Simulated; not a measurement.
Task: the levels without and with spin-orbit coupling of CaGaSiH, space group P3m1, with the program, Python API. Give the script and its output. Settings (first run): PBEsol, PAW, cutoff 550 eV, 6×6×6 k-points, fixed occupations.

```xyz
4
Lattice="4.0911 0.0000 0.0000 -2.0455 3.5430 0.0000 0.0000 0.0000 4.7628" Properties=species:S:1:pos:R:3 pbc="T T T"
Ca    0.0000    2.3620    0.0000
Ga    0.0000    0.0000    2.6519
Si    2.0456    1.1810    2.0656
H     0.0000    0.0000    4.4056
```

The script, `run_soc.py`:
```python
'''What spin-orbit coupling does to the bands of CaGaSiH.'''

import dft

system = (
    dft.Lattice.of((4.0911, 0.0, 0.0), (-2.04555, 3.54299653, 0.0), (0.0, 0.0, 4.7628))
    .atom('Ca', (1 / 3, 2 / 3, 0.0))
    .atom('Ga', (0.0, 0.0, 0.5568))
    .atom('Si', (2 / 3, 1 / 3, 0.4337))
    .atom('H', (0.0, 0.0, 0.925))
)

calc = (
    system.calculation()
    .functional('PBEsol')
    .basis(550)
    .kpoints(6)
    .occupations('Fixed')
    .band_table()
)
for label, variant in (('scalar-relativistic', calc), ('spin-orbit', calc.spin(soc=True))):
    data = variant.run(threads=1).report
    zero = data['band_edges_ev'][0] if data.get('band_edges_ev') else data['fermi_energy_ev']
    near = [round(e - zero, 3) for e in data['eigenvalues_ev'][0] if abs(e - zero) < 2]
    print(label)
    print('  band edges (eV):', [round(e, 3) for e in data.get('band_edges_ev') or []] or 'none reported')
    print('  levels at k =', data['kpoints_frac'][0], 'within 2 eV of the zero:', near)
```

```console
$ python run_soc.py
scalar-relativistic
  band edges (eV): [7.967, 8.12]
  levels at k = [0.0, 0.0, 0.0] within 2 eV of the zero: [-0.872, -0.872, 0.98]
spin-orbit
  band edges (eV): [7.968, 8.119]
  levels at k = [0.0, 0.0, 0.0] within 2 eV of the zero: [-0.905, -0.905, -0.843, -0.843, 0.979, 0.979]
```

Caveats:
- The computed bands are complete only to about 2.3 eV above the Fermi level.
- The starting cell is as deposited in a crystallographic database; the results hold for this polymorph, which needn't be the stable one.
- Levels are Kohn-Sham eigenvalues on this mesh.
- With spin-orbit coupling each level holds one electron and, with inversion or at time-reversal points, comes in pairs; a window in energy can cut a split set.
- Hardware and time: 39 s on 1 thread of Arm Neoverse V1, with other jobs on the host, peak memory 0.69 GiB.
